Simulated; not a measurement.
## Ba3Nb2ZnO9: 135Ba NMR of the central transition

Cell: a Materials Project structure (computed, not necessarily an observed phase).

Space group P-3m1 (No. 164); a = 5.8714, c = 7.2118 Å, γ = 120.00°.

| site | Wyckoff | site symmetry | x | y | z |
| --- | --- | --- | --- | --- | --- |
| Ba1 | 2d | 3m. | 0.6667 | 0.3333 | 0.3345 |
| Ba3 | 1a | -3m. | 0.0000 | 0.0000 | 0.0000 |
| Nb | 2d | 3m. | 0.3333 | 0.6667 | 0.1773 |
| Zn | 1b | -3m. | 0.0000 | 0.0000 | 0.5000 |
| O7 | 6i | .m. | 0.8280 | 0.1720 | 0.6755 |
| O13 | 3e | .2/m. | 0.5000 | 0.0000 | 0.0000 |

One atom of each set is listed.

Computed with an electronic-structure code: DFT, r2SCAN, plane waves and PAW, scalar-relativistic, 500 eV cutoff, Γ-centred 5×5×3 k-points, Fermi–Dirac smearing 0.02 eV.

135Ba has I = 3/2 and Q = 153.0 mb (Pyykkö 2018); at 21.1 T its Larmor frequency is ν₀ = 89.8 MHz (from the bare nuclear moment; shielding lowers the observed one by a per cent or two). Only the quadrupole interaction is simulated: positions count from each site's isotropic chemical shift, and J coupling is left out, as are shift anisotropy and dipolar coupling, which fast spinning averages.

**Question.** Give C_Q, η, the quadrupolar product P_Q = |C_Q|(1 + η²/3)^½, the second-order isotropic shift and the breadth of the pattern (fast magic-angle spinning) for each Ba site.

**Answer.** 

```tsv
site	first shell	C_Q (MHz)	η	P_Q (MHz)	δ_QIS (ppm)	breadth (kHz)
Ba1	12 O at 2.94–2.96 Å	1.87	0.00	1.87	-10.9	2.09
Ba3	12 O at 2.92–2.94 Å	-1.70	0.00	1.70	-8.90	1.71
```

δ_QIS = −(ν_Q²/30ν₀²)[I(I+1) − 3/4](1 + η²/3) × 10⁶ ppm with ν_Q = 3|C_Q|/[2I(2I−1)]; it falls as 1/B₀² in ppm, and the breadth as 1/B₀ in kHz.

An axis of threefold or higher order runs through Ba1 and Ba3, so V_zz lies along it and η is zero.

At this cell the r2SCAN pressure is -7 GPa, so with r2SCAN the cell would shrink if it were relaxed. The entry's cell may itself be off. The largest force is 0.6 eV/Å, so the atoms aren't at the calculated equilibrium and relaxing them would move these values. Without spin–orbit coupling (the program notes it for Ba) the gradients can shift by some per cent, and by up to a factor of two, as the program warns.

Timing: the run behind this (15 atoms in its input) took 56 s (wall time) on one thread of Arm Neoverse V1. Launch command: `dft run input.yaml --threads 1 --pin off --max-ram 2560MiB --backend cpu --events-out ev --progress --plain --runs-dir out`. The host was shared, so the time is rough. The program was a development build.
